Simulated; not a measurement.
AgI (P4/nmm) from a database structure at its r2SCAN+rVV10 geometry, run at 4 levels of theory. Non-magnetic throughout; all numbers are computed.

The PBE+SOC input:
```yaml
crystal:
  lattice:
    - [4.3953279673, 0.0, 0.0]
    - [0.0, 4.3953279673, 0.0]
    - [0.0, 0.0, 6.4313930436]
  atoms:
    - { symbol: Ag, position: [0.0, 0.0, 0.0] }
    - { symbol: Ag, position: [0.5, 0.5, 0.0] }
    - { symbol: I, position: [0.0, 0.5, 0.7086198021] }
    - { symbol: I, position: [0.5, 0.0, 0.2913801979] }
kpoints:
  mp_grid: { grid: [6, 6, 4] }
  band_path:
    path:
      - [0.0, 0.0, 0.0]
      - [0.0, 0.5, 0.0]
      - [0.5, 0.5, 0.0]
      - [0.0, 0.0, 0.5]
      - [0.0, 0.5, 0.5]
      - [0.5, 0.5, 0.5]
    npoints: 1
hamiltonian:
  xc: pbe
scf:
  occupations: { method: fixed }
  n_extra_bands: 10
magnetization:
  noncollinear: true
  spin_orbit: true
output:
  forces: true
  stress: true
  eigenvalues: true
  write_density: true
  write_potential: true
  elf: true
  volumetric_format: npy
```

Main results, then, where recorded, the levels near the gap in eV from the Fermi energy (columns number the bands from 0), one row a point of the path (Γ, X, M, Z, R, A):
```
Crystal: 4 atoms, lattice volume = 124.247 Å³
Symmetry: 16 space group operations + 16 with time reversal
Magnetic group: BNS 129.412 (UNI 1072)
```
```
Basis set: ecut = 420 eV, 2445 PW (Γ)
Bands: 82, of which v1, the nominal top of the filled ones, is band 72 counted from 1 (71 counted from 0)
k-points: 30 of 144
Free energy (F): -30218.632967 eV
Fermi energy:    8.284957 eV
--- Forces (eV/Å), atoms counted from 1 ---
  atom   1  Ag      0.00000      0.00000      0.00000
  atom   2  Ag      0.00000      0.00000      0.00000
  atom   3  I       0.00000      0.00000    -0.07743
  atom   4  I       0.00000      0.00000      0.07743
--- Stress (GPa, compression-positive) ---
        1.804290       0.000000       0.000000
        0.000000       1.804290       0.000000
        0.000000       0.000000       1.772677
  P = ⅓ Tr σ = 1.7938 GPa (17.938 kbar)
```
```tsv
band_62	band_63	band_64	band_65	band_66	band_67	band_68	band_69	band_70	band_71	band_72	band_73	band_74	band_75	band_76	band_77
-2.270	-2.270	-1.810	-1.810	-1.302	-1.302	-0.364	-0.364	0.000	0.000	1.069	1.069	3.715	3.715	3.938	3.938
-3.294	-3.294	-1.794	-1.794	-1.794	-1.794	-0.904	-0.904	-0.904	-0.904	3.357	3.357	3.357	3.357	4.915	4.915
-2.419	-2.419	-2.071	-2.071	-2.071	-2.071	-2.000	-2.000	-2.000	-2.000	2.877	2.877	2.877	2.877	2.985	2.985
-1.864	-1.864	-1.853	-1.853	-1.358	-1.358	-1.003	-1.003	-0.661	-0.661	2.764	2.764	3.768	3.768	4.121	4.121
-3.314	-3.314	-1.128	-1.128	-1.128	-1.128	-0.711	-0.711	-0.711	-0.711	2.149	2.149	2.149	2.149	5.770	5.770
-2.929	-2.929	-2.442	-2.442	-2.442	-2.442	-1.770	-1.770	-1.770	-1.770	4.139	4.139	4.139	4.139	4.493	4.493
```

PBE+SOC gives a direct gap of 1.07 eV at Γ.

HSE06. Against the first input these blocks differ (the band path and keys that only write files left aside):
```yaml
kpoints:
  mp_grid: { grid: [4, 4, 4] }
hamiltonian:
  xc: hse06
scf:
  occupations: { method: fixed }
  n_extra_bands: 5
```
(magnetization left out)

```
Basis set: ecut = 420 eV, 2445 PW (Γ)
Bands: 41, of which v1, the nominal top of the filled ones, is band 36 counted from 1 (35 counted from 0)
k-points: 18 of 64
Exchange kernel: α = 0.2500, screened, ω = 0.2079 Å⁻¹, Wigner–Seitz truncation, v(0) = 1043.1464 eV·Å³, q-mesh 4×4×4
hybrid outer 1: dexx = +1.908e-2 eV, tail = 6.06e-5 eV
hybrid outer 2: dexx = +9.272e-7 eV, tail = 4.12e-8 eV, Δε = 2.73e-3 eV, ΔF = 1.15e-2 eV/Å
hybrid outer 3: dexx = +9.536e-10 eV, tail = 3.25e-10 eV, Δε = 1.75e-4 eV, ΔF = 3.59e-4 eV/Å
Free energy (F): -30224.105897 eV
Fermi energy:    7.309381 eV
--- Forces (eV/Å), atoms counted from 1 ---
  atom   1  Ag      0.00000      0.00000      0.00000
  atom   2  Ag      0.00000      0.00000      0.00000
  atom   3  I       0.00000      0.00000      0.09922
  atom   4  I       0.00000      0.00000    -0.09922
--- Stress (GPa, compression-positive) ---
        1.782306       0.000000       0.000000
        0.000000       1.782306       0.000000
        0.000000       0.000000       0.920321
  P = ⅓ Tr σ = 1.4950 GPa (14.950 kbar)
```
```tsv
band_31	band_32	band_33	band_34	band_35	band_36	band_37	band_38
-1.924	-1.924	-0.778	0.000	0.000	2.379	5.130	5.132
-3.540	-1.745	-1.745	-0.701	-0.701	4.807	4.807	6.225
-2.293	-2.094	-2.094	-2.020	-2.020	4.133	4.133	4.291
-1.603	-1.408	-1.408	-0.673	-0.673	4.168	5.056	5.650
-3.932	-0.757	-0.757	-0.651	-0.651	3.510	3.510	7.137
-2.946	-2.344	-2.344	-1.878	-1.878	5.711	5.711	5.775
```

The HSE06 gap is direct at Γ: 2.38 eV. The mean pressure at these positions is +1.5 GPa, compression counted positive. The stress of a hybrid is loosely converged here.

DDH-PBE0. Against the first input these blocks differ (the band path and keys that only write files left aside):
```yaml
crystal:
  host: atoms
kpoints:
  mp_grid: { grid: [4, 4, 4] }
hamiltonian:
  xc:
    exchange: pbe
    correlation: pbe
    exx: { coeff: inverse_dielectric }
scf:
  occupations: { method: fixed }
  n_extra_bands: 5
```
(magnetization left out)

```
ε∞ on k-mesh 4×4×2 of a primitive cell: xx 5.7467, yy 5.7467, zz 5.4697; 3/Tr ε∞, of that cell with its empty space = 0.1768535937653803
Basis set: ecut = 420 eV, 2445 PW (Γ)
Bands: 41, of which v1, the nominal top of the filled ones, is band 36 counted from 1 (35 counted from 0)
k-points: 18 of 64
hybrid outer 1: dexx = +1.022e-2 eV, tail = 2.14e-5 eV
hybrid outer 2: dexx = +3.183e-7 eV, tail = 9.94e-9 eV, Δε = 1.56e-3 eV, ΔF = 6.43e-3 eV/Å
Free energy (F): -30217.196347 eV
Fermi energy:    7.265332 eV
--- Forces (eV/Å), atoms counted from 1 ---
  atom   1  Ag      0.00000      0.00000      0.00000
  atom   2  Ag      0.00000      0.00000      0.00000
  atom   3  I       0.00000      0.00000      0.05713
  atom   4  I       0.00000      0.00000    -0.05713
--- Stress (GPa, compression-positive) ---
        1.748957       0.000000       0.000000
        0.000000       1.748957       0.000000
        0.000000       0.000000       1.087177
  P = ⅓ Tr σ = 1.5284 GPa (15.284 kbar)
```
```tsv
band_31	band_32	band_33	band_34	band_35	band_36	band_37	band_38
-1.905	-1.905	-0.795	0.000	0.000	2.537	5.295	5.346
-3.522	-1.714	-1.714	-0.696	-0.696	4.972	4.972	6.412
-2.196	-2.080	-2.080	-2.013	-2.013	4.345	4.345	4.458
-1.599	-1.402	-1.402	-0.669	-0.669	4.343	5.239	5.788
-3.758	-0.746	-0.746	-0.644	-0.644	3.672	3.672	7.318
-2.904	-2.347	-2.347	-1.810	-1.810	5.910	5.910	5.922
```

DDH-PBE0 gives a direct gap of 2.54 eV at Γ. The mean pressure at these positions is +1.5 GPa, compression counted positive. The stress of a hybrid is loosely converged here.

Question: In the first input these blocks are replaced (the band path and keys that only write files left aside):
```yaml
kpoints:
  mp_grid: { grid: [4, 4, 4] }
hamiltonian:
  xc: pbe0
scf:
  occupations: { method: fixed }
  n_extra_bands: 5
```
(magnetization left out)
What comes out?

Answer:
```
Basis set: ecut = 420 eV, 2445 PW (Γ)
Bands: 41, of which v1, the nominal top of the filled ones, is band 36 counted from 1 (35 counted from 0)
k-points: 18 of 64
hybrid outer 1: dexx = +2.780e-2 eV, tail = 8.84e-5 eV
hybrid outer 2: dexx = +2.398e-6 eV, tail = 8.24e-8 eV, Δε = 3.33e-3 eV, ΔF = 7.58e-3 eV/Å
hybrid outer 3: dexx = +1.808e-9 eV, tail = 1.09e-9 eV, Δε = 2.16e-4 eV, ΔF = 5.33e-4 eV/Å
Free energy (F): -30221.116544 eV
Fermi energy:    6.954490 eV
--- Forces (eV/Å), atoms counted from 1 ---
  atom   1  Ag      0.00000      0.00000      0.00000
  atom   2  Ag      0.00000      0.00000      0.00000
  atom   3  I       0.00000      0.00000      0.09798
  atom   4  I       0.00000      0.00000    -0.09798
--- Stress (GPa, compression-positive) ---
        1.707242       0.000000       0.000000
        0.000000       1.707242       0.000000
        0.000000       0.000000       0.864784
  P = ⅓ Tr σ = 1.4264 GPa (14.264 kbar)
```
```tsv
band_31	band_32	band_33	band_34	band_35	band_36	band_37	band_38
-1.957	-1.957	-0.782	0.000	0.000	3.046	5.817	5.839
-3.593	-1.783	-1.783	-0.717	-0.717	5.533	5.533	6.919
-2.340	-2.125	-2.125	-2.049	-2.049	4.810	4.810	4.996
-1.635	-1.432	-1.432	-0.691	-0.691	4.890	5.737	6.371
-3.991	-0.764	-0.764	-0.665	-0.665	4.202	4.202	7.846
-2.999	-2.385	-2.385	-1.917	-1.917	6.419	6.419	6.512
```
The PBE0 gap is direct at Γ: 3.05 eV. The mean pressure at these positions is +1.4 GPa, compression counted positive. The stress of a hybrid is loosely converged here.

The hybrids run on coarser meshes, which limits their stresses and small splittings of levels.

Totals of different functionals, or with and without spin-orbit coupling, can't be compared.

Only the levels marked +SOC include spin-orbit coupling.

The meshes of the hybrids are coarse, so their gaps aren't converged to the digits shown.

Cost: 8 timed runs behind this (inputs of 4 atoms) took 9.3 s to 3.1 min of wall time each (median 2.1 min), on 2 threads of Arm Neoverse V1. Of these: PBE band structure, 9.3 s; r2SCAN+rVV10 relaxation, 1.7 min; HSE06 single point, 2.4 min; PBE0 single point, 2.5 min. Launch command: `dft run input.yaml --threads 2 --pin off --max-ram 2211MiB --backend cpu --events-out ev --progress --plain --runs-dir out`. This isn't a like-for-like benchmark. The machines were shared with other jobs. The program was a development build.
